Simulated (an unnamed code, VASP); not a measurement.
# Two plane-wave programs on GaP

```
Ga P
1.0
     3.84172    0.00000    0.00000
    -1.92086    3.32703    0.00000
     0.00000    0.00000    6.33293
Ga P
2 2
Direct
  0.33333 0.66667 0.00005
  0.66667 0.33333 0.50005
  0.33333 0.66667 0.37395
  0.66667 0.33333 0.87395
```

Measurements of this composition are mostly on another form, of space group No. 216.

Alike in both runs: task relaxation of cell and atoms; functional RPBE; dispersion D4; k mesh 8 × 8 × 4; occupations fermi-dirac, width 0.05 eV; no spin polarisation.

```csv
,VASP,unnamed code
version,VASP 6.6.1,unnamed code
potentials or method,"VASP PAW PBE potentials, release 64 (Ga_d, P)",unnamed-code PAW
plane-wave cutoff (eV),600,420
valence electrons in the cell,36,36
```

VASP gave:

```
relaxed volume (Å³/atom)                                     : 19.64
relaxed cell length with the largest relative difference (Å) : 6.270
energy change over the relaxation (meV/atom)                 : -5
```

Question: Estimate the unnamed code's values.

Answer: Relaxed volume (Å³/atom): 19.67; relaxed cell length with the largest relative difference (Å): 6.277; energy change over the relaxation (meV/atom): -4.

Caveats: the PAW data sets were made with another functional, which shifts forces and pressure a little (VASP); the plane-wave basis is chosen anew once the cell has moved, so the energies of steps on either side of that aren't comparable (unnamed code); the PAW data sets come from PBE, with cores solved anew for the run's functional, which leaves a small shift of forces and pressure (unnamed code). A k mesh can miss the band edges. RPBE gaps usually lie below the measured ones, often by a third to a half.

Time and hardware:

- unnamed code: 8.8 s of wall time on 2 threads of an Arm Neoverse V2, started by `dft run input.yaml --threads 2 --pin off --max-ram 5632MiB --backend cpu --events-out ev --progress --plain --runs-dir out`.

Each time is that of a single run on a shared host, so it is rough. The unnamed code's time covers its whole relaxation, of 4 steps. The unnamed code was a development build.
